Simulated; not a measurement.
A plane-wave DFT run (scalar-relativistic PAW potentials unless the input names others): input and command.

```yaml
crystal:
  lattice:
    - [2.1084518971, 1.2173152705, 3.5194711777]
    - [-2.1084518971, 1.2173152705, 3.5194711777]
    - [0.0, -2.4346305407, 3.5194711778]
  atoms:
    - { symbol: Sb, position: [0.2394708302, 0.2394708302, 0.2394708302] }
    - { symbol: Sb, position: [0.7605291698, 0.7605291698, 0.7605291698] }
basis:
  ecutwfc: 420
kpoints:
  mp_grid: { grid: [12, 12, 12] }
hamiltonian:
  xc: pbe
  dispersion: d3bj
scf:
  occupations: { method: fermi_dirac, width: 0.3 }
  n_extra_bands: 0
  max_iter: 100
output:
  forces: true
  eigenvalues: true
  stress: true
relax:
  adjacent_minimum: "off"
  f_tol: 0.01
  max_steps: 30
  cell: { stress_tol: 0.1, fix: [volume] }
```

```bash
dft run input.yaml --threads 1 --pin off --max-ram 2560MiB --backend cpu --events-out ev --progress --plain --runs-dir out
```

Question: Will this input run?

Answer: The program refuses it, because of too few bands (scf.n_extra_bands: not typed → 0). Also changed, but not at fault: scf.occupations: {"method": "gaussian", "width": 0.1} → {"method": "fermi_dirac", "width": 0.3}. With the sound run's settings it is accepted.

Abridged log:
```
Error: inconsistent input (scf.n_extra_bands, scf.occupations.method): n_bands = 15 leaves no empty band above the 15 bands per channel that the deck's 30 electrons occupy, and the occupations search for the Fermi level (a smearing at a finite width, or tetrahedra): a level found among occupied bands alone can fill a metal as an insulator; raise scf.n_extra_bands until at least 16 bands are solved (omitted, it auto-derives to 20) (see scf.n_extra_bands in the input reference)
```